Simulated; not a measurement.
# Property card for HfCo₃B₂

Method: DFT PBEsol, scalar-relativistic, plane waves, PAW.

Plane waves to 420 eV, a k mesh through Γ of 12×12×12 on the computed 6-atom cell and Gaussian smearing (0.10 eV); no spin polarisation.

The structure is relaxed at this level of theory with its symmetry kept. Whether it is the stable form of this composition wasn't checked.

```yaml
crystal:
  lattice:
    - [4.76079, 0.00000, 0.00000]
    - [-2.38040, 4.12297, 0.00000]
    - [0.00000, 0.00000, 3.03734]
  atoms:
    - { symbol: Hf, position: [0.00000, 0.00000, 0.00000] }
    - { symbol: Co, position: [0.50000, 0.00000, 0.50000] }
    - { symbol: Co, position: [0.50000, 0.50000, 0.50000] }
    - { symbol: Co, position: [0.00000, 0.50000, 0.50000] }
    - { symbol: B, position: [0.33333, 0.66667, 0.00000] }
    - { symbol: B, position: [0.66667, 0.33333, 0.00000] }
```

Question: Formation energy from the elements' standard states (uncorrected)?

Answer: -0.651 eV/atom.

Question: Density of states at the Fermi level?

Answer: 2.40 states/eV per cell.

Question: Löwdin character within 0.5 eV of the Fermi level?

Answer: Co 3d 62 %, Hf 5d 19 %, B 2p 12 %.

Question: Bulk modulus?

Answer: 275 GPa.

Question: Its pressure derivative?

Answer: 4.2.

Question: Bader charges (e)?

Answer: Hf (1 in the cell) 1.67, Co (3 in the cell) -0.32, B (2 in the cell) -0.35.

Spin-orbit coupling is left out, which matters for the bands of heavy elements.

A ferromagnetic start lost its moments in a first run, so spin was left out; other magnetic orders weren't tried.

Cost: 12 of the runs behind this (inputs of 2 to 12 atoms) took 0.59 s to 2.1 min of wall time each (median 56 s), on 1 to 8 threads of Arm Neoverse V1 or Arm Neoverse V2 (where recorded). Of these: PBEsol fixed-volume relaxation (7 runs), 40 to 88 s each on one thread; PBEsol cell relaxation, 1.8 min on one thread; PBEsol single point, 2.1 min on one thread. The times give a sense of scale, and aren't a controlled comparison. Some hosts were shared, so the times are rough. The program was a development build.
